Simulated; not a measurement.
## NbIr: strain energy, fitted

NbIr, P4/mmm, a = 2.874 Å, c = 3.890 Å. The structure is a COD entry; whether it is the stable form wasn't checked. The program: PBE, PAW, 420 eV, Γ-centred 14×14×12 mesh on 2 atoms, Gaussian smearing 0.10 eV; no spin polarisation. Series: uniaxial strain along c, with a, b and atoms relaxed; x is the strain in per cent. y is the free energy over the unstrained cell, V0 = 16.060 Å³/atom.

```
x (%) y (meV/atom)
 -6.0         57.49
 -4.0         25.79
 -2.0          6.46
  0.0          0.00
  2.0          5.79
  4.0         21.19
  6.0             ?
```

**Question.** Fit y = c2 x² + c3 x³ to the other rows, turn c2 into a modulus, and predict the missing energy.

**Answer.** Least squares on the rows shown. y = 1.4477 x² − 0.026561 x³. In eV per unit strain² c2 is 14.48; this is Young's modulus along the axis (E = ½ Y V0 ε²): 2 × 14.48 × 160.2 / (16.060) = 289 GPa. With a term in x⁴ added, the coefficient of x² becomes 1.540, 6 % more, which shows how far this figure hangs on the form. At x = 6.0 the fit asked for gives 46.38 meV/atom. The run gave 44.50 meV/atom, so the fit is 1.88 meV/atom too high, 3.3 % of the span of the series, against an rms of 0.51 meV/atom on the fitted rows. The row lies outside the fitted range. With a term in x⁴ added, a fit to the same known rows predicts 41.87 meV/atom, which misses by about as much or more on the other side: the known rows don't fix the higher terms.

Spin–orbit coupling is left out, which can shift energies with elements as heavy as these.

Wall times with 2 atoms in the input, where recorded: PBE single point, 9.4 s; PBE cell relaxation (6 runs), 36 to 46 s each. They ran on one thread (processor not recorded). This isn't a like-for-like benchmark. The program was a development build.
